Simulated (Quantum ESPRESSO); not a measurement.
CuPd (Skaergaardite) under changes of volume

One of the cells (13.339 Å³/atom); the others are scaled copies at fixed shape and fractional positions:

```
Pd Cu
1.0
     2.98800    0.00000    0.00000
     0.00000    2.98800    0.00000
     0.00000    0.00000    2.98800
Pd Cu
1 1
Direct
  0.50000 0.50000 0.50000
  0.00000 0.00000 0.00000
```

* Program: Quantum ESPRESSO 7.5
* Functional: LDA
* Potentials or basis: GBRV 1.5 LDA
* Cutoff: 762 eV
* Density cutoff: 6095 eV
* k mesh: 9 × 9 × 9
* Occupations: fermi-dirac, width 0.05 eV
* Spin: no spin polarisation

```csv
volume (Å³/atom),energy over the lowest point (meV/atom),pressure (GPa)
12.538,0.00,1.2
12.805,1.25,-3.1
13.072,9.21,-6.9
13.339,22.98,-10.2
13.605,41.95,-13.1
13.872,?,?
14.139,92.70,-17.7
```

Problem. What does the run at 13.872 Å³/atom give?

Solution. Energy over the lowest point 65.43 meV/atom; pressure -15.5 GPa.

Worked out: A Birch-Murnaghan fit of order 3 (a polynomial in V^(-2/3)) to the other rows has its minimum at 12.62 Å³/atom with B0 = V·E''(V) = 208 GPa and B' = 5.3. It gives 65.36 meV/atom at 13.872 Å³/atom, against the run's 65.43, and -dE/dV = -15.3 GPa, against -15.5.

Energies are extrapolated to zero smearing.

Run times: 7 timed runs behind this (LDA single point; inputs of 2 atoms) needed 6.5 to 6.8 s of wall time each (median 6.6 s), on 2 MPI ranks of AMD EPYC 9R45 (Zen 5). Launch command: `OMP_NUM_THREADS=1 mpirun -n 2 pw.x -nk 2 -in pw.in > pw.out`. The hosts were shared with other jobs, which can slow a run.
